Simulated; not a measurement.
MnPt:

```
Pt Mn
1.0
     2.83000    0.00000    0.00000
     0.00000    2.83000    0.00000
     0.00000    0.00000    3.66000
Pt Mn
1 1
Direct
  0.50000 0.50000 0.50000
  0.00000 0.00000 0.00000
```

Base run:

```yaml
Program: an electronic-structure code
Functional: PBE
Potentials_or_basis: built-in PAW
Cutoff: "420 eV (not typed: the program's choice for these potentials)"
k_mesh: 8 × 8 × 6
Occupations: fermi-dirac, width 0.05 eV
Spin: collinear spin, ferromagnetic start
Starting_moments: "[0.0, 4.0] μB"
Fixed_moment: 4 μB
```

Its results: pressure 2.3 GPa; site moments Pt +0.32; Mn +3.61 μB.

Problem. After a change of settings the same cell gave: pressure -6.8 GPa; site moments Pt +0.09; Mn +2.90 μB. Which change was it?
A. fixed moment from 4 μB to 8 μB; moments at the start from [0.0, 4.0] to [0.0, 8.0]
B. fixed moment from 4 μB to 1 μB; moments at the start from [0.0, 4.0] to [0.0, 1.0]
C. fixed moment from 4 μB to 3 μB; moments at the start from [0.0, 4.0] to [0.0, 3.0]
D. fixed moment from 4 μB to 6 μB; moments at the start from [0.0, 4.0] to [0.0, 6.0]

Solution. C.

Caveats: the total moment is fixed, so each spin has its own Fermi level; the thresholds are loose for stress.

Time and hardware: 7 timed runs behind this (PBE single point; inputs of 2 atoms) needed 3 to 5.2 s of wall time each (median 3.3 s), on 2 threads of Arm Neoverse V1. Launch command: `dft run input.yaml --threads 2 --pin off --max-ram 5632MiB --backend cpu --events-out ev --progress --plain --runs-dir out`. The hosts were shared, and the program was a development build.
